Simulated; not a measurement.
## SiC (Moissanite 3C) under changes of volume

One of the cells (10.346 Å³/atom); the others are scaled copies at fixed shape and fractional positions:

```
Si C
1.0
     0.00000    2.17900    2.17900
     2.17900    0.00000    2.17900
     2.17900    2.17900    0.00000
Si C
1 1
Cartesian
  0.0000 0.0000 0.0000
  3.2685 3.2685 3.2685
```

* Program: an electronic-structure code
* Functional: RPBE
* Potentials or basis: built-in PAW earlier set
* Cutoff: 800 eV
* Density cutoff: 3200 eV
* k mesh: 10 × 10 × 10
* Occupations: fermi-dirac, width 0.025 eV
* Spin: no spin polarisation

```tsv
volume (Å³/atom)	energy over the lowest point (meV/atom)	pressure (GPa)	gap on the mesh (eV)
9.725	60.63	22.6	1.31
9.932	35.34	16.7	1.33
10.139	?	?	?
10.346	5.74	6.5	1.37
10.553	0.16	2.2	1.39
10.760	0.00	-1.8	1.41
10.967	4.74	-5.5	1.42
```

Task: What does the run at 10.139 Å³/atom give?

Result: Energy over the lowest point 17.26 meV/atom; pressure 11.4 GPa; gap on the mesh 1.35 eV.

Worked out: A Birch-Murnaghan fit of order 3 (a polynomial in V^(-2/3)) to the other rows has its minimum at 10.66 Å³/atom with B0 = V·E''(V) = 205 GPa and B' = 3.9. It gives 17.26 meV/atom at 10.139 Å³/atom, against the run's 17.26, and -dE/dV = 11.4 GPa, against 11.4. A straight line through the other rows of the gap, of slope 0.945 eV per unit of ln V, gives 1.35 eV, against the run's 1.35.

Energies are extrapolated to zero smearing.

Caveats: the PAW data sets come from PBE, with cores solved anew for the run's functional, which leaves a small shift of forces and pressure.

A mesh can miss the band edges.

Run times: 7 timed runs behind this (RPBE single point; inputs of 2 atoms) took 2.2 to 3 s of wall time each (median 2.3 s), on one thread of AMD EPYC 7B13 (Zen 3). Launch command: `dft run input.yaml --threads 1 --pin off --max-ram 2560MiB --backend cpu --events-out ev --progress --plain --runs-dir out`. The hosts were shared, and the program was a development build.
